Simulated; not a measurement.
TiPd: convergence with smearing width

The system is TiPd.

```
Pd Ti
1.0
     2.81471    0.00000    0.00000
     0.00000    2.81471    0.00000
     0.00000    0.00000    3.86576
Pd Ti
1 1
Direct
  0.50000 0.50000 0.50000
  0.00000 0.00000 0.00000
```

The cell comes from a database or a generator and needn't be the stable form of this composition.

* Program: an electronic-structure code
* Task: convergence study
* Functional: LDA
* Potentials or basis: JTH PAW
* Cutoff: 1230 eV (not typed: the program's choice for these potentials)
* k mesh: 8 × 8 × 6
* Occupations: gaussian, width 0.3 eV
* Spin: no spin polarisation

These are the settings of the first run; the series varies smearing width, with any setting tied to it.

Hardware: 2 threads of Arm Neoverse V2, with other jobs on the host.

Task: The values tried are 0.3 eV, 0.2 eV, 0.15 eV, 0.1 eV, 0.05 eV, 0.025 eV, 0.01 eV, 0.005 eV, loosest first. From which on does the pressure stay within 0.1 GPa of the tightest run that finished?

Result: From 0.1 eV on.

```
smearing width  energy less the tightest run, at zero smearing (meV/atom)  pressure (GPa)  SCF cycles  CPU time (s)  peak memory (GiB)
        0.3 eV                                                      -0.78           -8.60           8           9.4                0.4
        0.2 eV                                                      -0.31           -8.80           8           9.5                0.4
       0.15 eV                                                      -0.26           -8.87           8           9.4                0.4
        0.1 eV                                                      -0.12           -8.92           8           9.6                0.4
       0.05 eV                                                       0.09           -8.95           8           9.4                0.4
      0.025 eV                                                       0.03           -8.97           8           9.6                0.4
       0.01 eV                                                       0.01           -9.00           8           9.5                0.4
      0.005 eV                                                       0.00           -9.01           8            10                0.4
```

Against the tightest run, the energy stays within 1 meV/atom from 0.3 eV on. Narrower smearing needs a denser k mesh, so at a fixed mesh the narrowest width isn't the most accurate. The tightest run that finished is the yardstick and may itself not be fully converged.
